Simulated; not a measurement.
The system is KNiF3.

```xyz
5
Lattice="4.0000 0.0000 0.0000 0.0000 4.0000 0.0000 0.0000 0.0000 4.0000" Properties=species:S:1:pos:R:3 pbc="T T T"
Ni    2.0000    2.0000    2.0000
K     0.0000    0.0000    0.0000
F     2.0000    0.0000    2.0000
F     0.0000    2.0000    2.0000
F     2.0000    2.0000    0.0000
```

Base run:

* Program: an electronic-structure code
* Functional: LDA
* Potentials or basis: all-electron LAPW, scalar-relativistic
* Cutoff: 393 eV
* Density cutoff: 1570 eV
* Basis error allowed: 0.002 eV/atom
* k mesh: 7 × 7 × 7
* Occupations: fermi-dirac, width 0.05 eV
* Spin: collinear spin, ferromagnetic start
* Starting moments: [1.0, 0.0, 0.0, 0.0, 0.0] μB

Its results: pressure -5.5 GPa; net moment 1.92 μB per cell; site moments Ni +1.65; K -0.00; F +0.09 μB.

Problem. The run is repeated on the same cell with these changes: functional from LDA to PBEsol. What comes out?

Solution. Pressure 0.1 GPa; net moment 2.00 μB per cell; site moments Ni +1.74; K -0.00; F +0.09 μB.

PBEsol binds less tightly than LDA, so the same cell stands under more pressure.

Caveats: a cell with one magnetic atom can't hold antiferromagnetic order, which such compounds often take.

Not every run made on this cell is shown here.

Wall times with 5 atoms in the input: PBEsol band structure, 38 s; LDA band structure, 46 s. They ran on 4 threads of Intel Xeon at 2.5 GHz (Skylake/Cascade Lake). The times give a sense of scale, and aren't a controlled comparison. The hosts were shared, so the times are rough. The program was a development build.
